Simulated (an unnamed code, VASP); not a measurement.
## Two plane-wave programs on TiSe2

```
Se Ti
1.0
     3.58253    0.00000    0.00000
    -1.79127    3.10256    0.00000
     0.00000    0.00000    6.08301
Se Ti
2 1
Direct
  0.66667 0.33333 0.74480
  0.33333 0.66667 0.25520
  0.00000 0.00000 0.00000
```

Alike in both runs: task single point; functional PBE; k mesh 9 × 9 × 5; occupations fermi-dirac, width 0.05 eV; no spin polarisation.

|  | VASP | unnamed code |
| --- | --- | --- |
| version | VASP 6.6.1 | unnamed code |
| potentials or method | VASP PAW PBE potentials, release 64 (Se, Ti_sv) | unnamed-code PAW |
| plane-wave cutoff (eV) | 520 | 420 |
| valence electrons in the cell | 24 | 44 |

|  | VASP | unnamed code | unnamed code less VASP |
| --- | --- | --- | --- |
| gap on the k mesh at the Fermi level (eV) | none | none | - |
| pressure (GPa) | -1.6 | -1.6 | -0.06 |
| largest component of the traceless stress (GPa) | 0.74 | 0.73 | -0.008 |
| rms of the force components (eV/Å) | 0.135 | 0.142 | +0.0078 |

Atom by atom the forces differ by 0.008 eV/Å (rms over components). A gap of «none» marks a metal or a gap that the smearing closes. The two sets of potentials don't hold the same shells in valence.

Caveats: this functional lacks dispersion, which binds the layers, so the pressure and a relaxed spacing across them are unreliable.

Run times:

|  | VASP | unnamed code |
| --- | --- | --- |
| wall time | not given | 6.7 s |
| run on | 1 core | 2 threads |
| processor | AMD EPYC 9R45 (Zen 5) | Intel Xeon at 2.5 GHz (Skylake/Cascade Lake) |
| launch command | `mpirun -np 1 vasp_std > vasp.out` | `dft run input.yaml --threads 2 --pin off --max-ram 5120MiB --backend cpu --events-out ev --progress --plain --runs-dir out` |

Each run was timed once on a host shared with other jobs, which can slow it. A run may also have computed things that aren't shown. The unnamed code was a development build.
